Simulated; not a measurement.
# AlN: energy along a strain

AlN, Fm-3m, a = 4.069 Å (as given, not relaxed at this level: -6.1 GPa). This isn't the usual stable structure of the compound. The program: r2SCAN, PAW, 500 eV, Γ-centred 10×10×10 mesh on 2 atoms, Gaussian smearing 0.05 eV; no spin polarisation. Cell vectors (Å): 0.000 2.035 2.035; 2.035 0.000 2.035; 2.035 2.035 0.000. The cell is strained by x per cent times the pattern (0 0 1 0 0 0) in the order xx yy zz yz xz xy (engineering shears), with fractional coordinates held. y is the free energy over the start, V0 = 8.421 Å³/atom. Points with a strain past 8.5 % were computed too (3) and aren't used here.

| x (%) | y (meV/atom) |
| --- | --- |
| -7.50 | 60.67 |
| -5.00 | 17.71 |
| -2.50 | -0.45 |
| 0.00 | 0.00 |
| 2.50 | ? |
| 5.00 | 38.30 |
| 7.50 | 69.36 |

Q: Fit y = c1 x + c2 x² + c3 x³ to the other rows, get the stiffness along the pattern, and predict the missing energy.

A: Least squares on the rows shown. y = 3.2738 x + 1.1498 x² − 0.047949 x³. The clamped-ion stiffness p·C·p = 2 × 11.50 eV × 160.2 / 8.421 Å³ = 437 GPa, which is C33 in these axes (C11 of the cubic crystal) (second derivative at the start, which stands under stress). With a term in x⁴ added, the coefficient of x² becomes 1.092, 5 % less, which shows how far this figure hangs on the form. At x = 2.50 the fit asked for gives 14.62 meV/atom. The run gave 14.18 meV/atom, so the fit is 0.44 meV/atom too high, within the rms miss on the fitted rows (0.53 meV/atom).

Cost: 10 runs of about 0.39 core-minutes in all, on Arm Neoverse V2 (shared hosts).